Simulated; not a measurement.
The system is SrFeO3.

```
Sr Fe O
1.0
     3.82881    0.00000    0.00000
     0.00000    3.82881    0.00000
     0.00000    0.00000    3.82881
Sr Fe O
1 1 3
Cartesian
  0.0000 0.0000 0.0000
  1.9144 1.9144 1.9144
  1.9144 1.9144 0.0000
  1.9144 0.0000 1.9144
  0.0000 1.9144 1.9144
```

The cell is a database's computed one.

Program: an electronic-structure code. Alike in all runs: task band structure; potentials or basis built-in PAW; spin collinear, ferromagnetic start; cell as given; k mesh 5 × 5 × 5; cutoff (eV) 420; smearing fermi-dirac 0.05 eV.

Question: Order these runs on this cell by their pressure, lowest first.
A. level LDA
B. level PBEsol
C. level PBE
D. level RPBE

Answer: A (-13.1 GPa), B (-7.1 GPa), C (0.2 GPa), D (5.4 GPa).

Caveats: a cell with one magnetic atom can't hold antiferromagnetic order, which such compounds often take; the PAW data sets come from PBE, with cores solved anew for the run's functional, which leaves a small shift of forces and pressure (some runs).

Timing: 4 timed runs behind this (inputs of 5 atoms) took 5.9 to 8.5 s of wall time each, on 2 threads of Arm Neoverse V1. For example: PBE band structure, 5.9 s; LDA band structure, 8.5 s. The times give a sense of scale, and aren't a controlled comparison. The hosts were shared with other jobs. The program was a development build.
